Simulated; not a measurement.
## Te2Pt: a prediction, then the measurements

Theory: DFT PBE, scalar-relativistic, plane waves, PAW.

Settings: cutoff 420 eV, Γ-centred mesh 12×12×8 on the computed 3-atom cell, Gaussian smearing of 0.10 eV; no spin polarisation.

Relaxed structure:

Space group P-3m1 (No. 164). a = 4.088 Å, b = 4.088 Å, c = 5.394 Å, α = 90.00°, β = 90.00°, γ = 120.00°
```json
{"atom": "Te", "site": "2d", "symmetry": "3m.", "x": "0.6667", "y": "0.3333", "z": "0.7474"}
{"atom": "Pt", "site": "1a", "symmetry": "-3m.", "x": "0.0000", "y": "0.0000", "z": "0.0000"}
```

```json
{
  "Space group": "P-3m1 (No. 164)",
  "Volume per atom": "26.02 Å³",
  "Formation energy from the elements' standard states (uncorrected)": "-0.388 eV/atom",
  "Kohn–Sham band gap": "none (metal)",
  "Density of states at the Fermi level": "1.3 states/eV per cell",
  "Orbital (Löwdin) character within 0.5 eV of the Fermi level": "Te 5p 66 %, Pt 5d 25 %",
  "Bader charge by site (e)": "Te (2 in the cell) 0.23, Pt (1 in the cell) -0.45"
}
```

Spin-orbit coupling is left out, which matters for the bands of heavy elements. The cell holds layers, chains or molecules and no dispersion correction was added, so their binding is poorly described.

**Against measurements.**

Measured lattice constant a of Te2Pt: 4.025 Å (quoted in “New three-dimensional dispersion in the type-II Dirac semimetals PtTe2 and PdTe2 revealed through Angle Resolved Photoemission Spectroscopy”, 2024, arxiv:2312.15371). This calculation gives 4.088 Å (+1.6 %). A measured lattice constant c of Te2Pt is 5.21 Å (300 K; “Experimental evidence of type-II Dirac fermions in PtSe2”, 2017, arxiv:1703.04242); the calculated 5.394 Å exceeds it by 3.5 %. The calculation is for 0 K without zero-point motion.

The cell was reached from a generator's guess, though it ends in a space group that the part of the Crystallography Open Database at hand lists for this formula. Löwdin shares on free-atom orbitals overweight diffuse shells.

Wall times with 3 atoms in the input, where recorded: PBE cell relaxation (2 runs), 12 to 74 s each; PBE single point, 62 s. They ran on one thread of Intel Xeon at 2.7 GHz. Launch command: `dft run input.yaml --threads 1 --pin off --max-ram 2560MiB --backend cpu --events-out ev --progress --plain --runs-dir out`. The times give a sense of scale, and aren't a controlled comparison. The hosts were shared, and the program was a development build.
